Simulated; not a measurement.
# Energy ranking of AlFe structures

These are results of an electronic-structure code, DFT PBE, scalar-relativistic, plane waves, PAW, not measurements. Settings: cutoff 420 eV, Γ-centred meshes no coarser than 0.19 Å⁻¹ for metals and 0.3 Å⁻¹ for insulators (2π included), Gaussian smearing.

All energies are static (0 K, no zero-point motion). The comparison covers the computed candidates alone. The k mesh leaves about 4 meV/atom of noise in metals. Magnetic atoms first started from parallel or listed moments, and other orders weren't tried. The functional can misorder magnetic and non-magnetic phases.

```tsv
#	started from	space group	atoms	V (Å³/atom)	ΔE (meV/atom)	gap on mesh (eV)	net m per atom / largest site m (μB)
1	database cell	Pm-3m (No. 221)	2	11.9	0	0.00	0.35 / 0.73
2	sites of a reported LiPd cell	P-6m2 (No. 187)	2	12.9	119	0.00	0.97 / 2.07
```

The lowest structure: Space group Pm-3m (No. 221), cubic, a = 2.875 Å. Around Al lie 8 Fe at 2.49 Å and 6 Al at 2.87 Å; Fe is coordinated by 8 Al at 2.49 Å and 6 Fe at 2.87 Å. Its energy against the elements is -0.32 eV/atom. Formation energies are uncorrected and refer to the lowest elemental structures computed at the same level.

```
Al Fe
1.0
     2.87471    0.00000    0.00000
     0.00000    2.87471    0.00000
     0.00000    0.00000    2.87471
Al Fe
1 1
Direct
  0.50000 0.50000 0.50000
  0.00000 0.00000 0.00000
```

The second: Space group P-6m2 (No. 187), hexagonal, a = 2.705 Å, c = 4.061 Å. Around Al lie 6 Fe at 2.56 Å and 6 Al at 2.71 Å; around Fe lie 6 Al at 2.56 Å and 6 Fe at 2.71 Å.

Timing: 9 of the runs behind this took 1.9 s to 1.8 min of wall time each (median 34 s), on 1 to 2 threads of various AMD EPYC, Arm Neoverse and Intel Xeon processors (where recorded). Launch command of the longest: `dft run input.yaml --threads 1 --pin off --max-ram 2560MiB --backend cpu --events-out ev --progress --plain --runs-dir out`. Some hosts were shared, and the program was a development build.
